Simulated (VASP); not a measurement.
# Settings for InP: self-consistent run

InP, P1 (no. 1), 2 atoms in the cell. PBE; PAW potentials In_d, P (PBE set). VASP 6.6.1. The atoms are moved at random off their ideal places.

Wanted: energy within 1 meV/atom; forces within 0.005 eV/Å; pressure within 0.1 GPa.

POSCAR:
```
InP
1.0
    0.0000000000      2.9305000000      2.9305000000
    2.9305000000      0.0000000000      2.9305000000
    2.9305000000      2.9305000000      0.0000000000
In P
1 1
Direct
   -0.0043610000      0.0000520000     -0.0022090000
    0.7491180000      0.7445280000      0.7509750000
```

## FFT grids and symmetry tolerance typed by hand

| FFT grids and symmetry tolerance typed by hand | Energy less reference (meV/atom) | Forces, largest deviation (eV/Å) | Pressure (GPa) | SCF iterations | Time (s) |
|---|---|---|---|---|---|
| default | 0.0 | 0.0000 | 3.28 | 16 | 67 |
| NGX, NGY, NGZ = 36, 36, 36 | 0.0 | 0.0003 | 3.28 | 16 | 106 |
| NGX, NGY, NGZ = 22, 22, 22 | 0.0 | 0.0008 | 3.28 | 16 | 33 |
| NGX, NGY, NGZ = 18, 18, 18 | -0.2 | 0.0015 | 3.29 | 16 | 29 |
| NGX, NGY, NGZ = 16, 16, 16 | -1.6 | 0.0011 | 3.33 | 16 | 18 |
| NGXF, NGYF, NGZF = 42, 42, 42 | -0.1 | 0.0013 | 3.28 | 16 | 66 |
| NGXF, NGYF, NGZF = 82, 82, 82 | 0.0 | 0.0003 | 3.28 | 16 | 70 |
| SYMPREC = 0.001 | -0.1 | 0.0044 | 3.28 | 16 | 40 |
| SYMPREC = 1e-08 | 0.0 | 0.0000 | 3.28 | 16 | 67 |
| EWALD_CUTOFF = 2.0 | -1716.8 | 0.1419 | -19.13 | 16 | 65 |
| EWALD_CUTOFF = 8.0 | 0.0 | 0.0000 | 3.28 | 16 | 70 |

Chosen: NGX, NGY, NGZ = 18, 18, 18, the fastest of those that stay within half of the tolerance.

## The input

INCAR:
```
SYSTEM = InP
PREC = Accurate ; ENCUT = 400
EDIFF = 1E-7 ; ISMEAR = 0
SIGMA = 0.02 ; LREAL = .False.
LASPH = .True. ; ALGO = Normal
NELM = 100 ; ISIF = 2
LWAVE = .False. ; LCHARG = .False.
NGX = 18 ; NGY = 18
NGZ = 18
```

KPOINTS:
```
k-points
0
Gamma
  7 7 7
```

Commands:
```
cat potpaw_PBE.64/In_d/POTCAR potpaw_PBE.64/P/POTCAR > POTCAR
mpirun -np 1 vasp_std > vasp.out
```

The chosen input took VASP 6.6.1 29 s on 1 core (Intel Xeon Platinum 8259CL @ 2.50GHz (Skylake/Cascade Lake)), a shared host.

## An input that fails: an FFT grid typed too coarse

It runs to its end, but against the unchanged starting input it is off by 137.2 meV/atom in the energy, 0.0169 eV/Å in the forces, 3.66 GPa in the pressure.

Changes against the starting input:
```
+ NGX = 10
+ NGY = 10
+ NGZ = 10
```
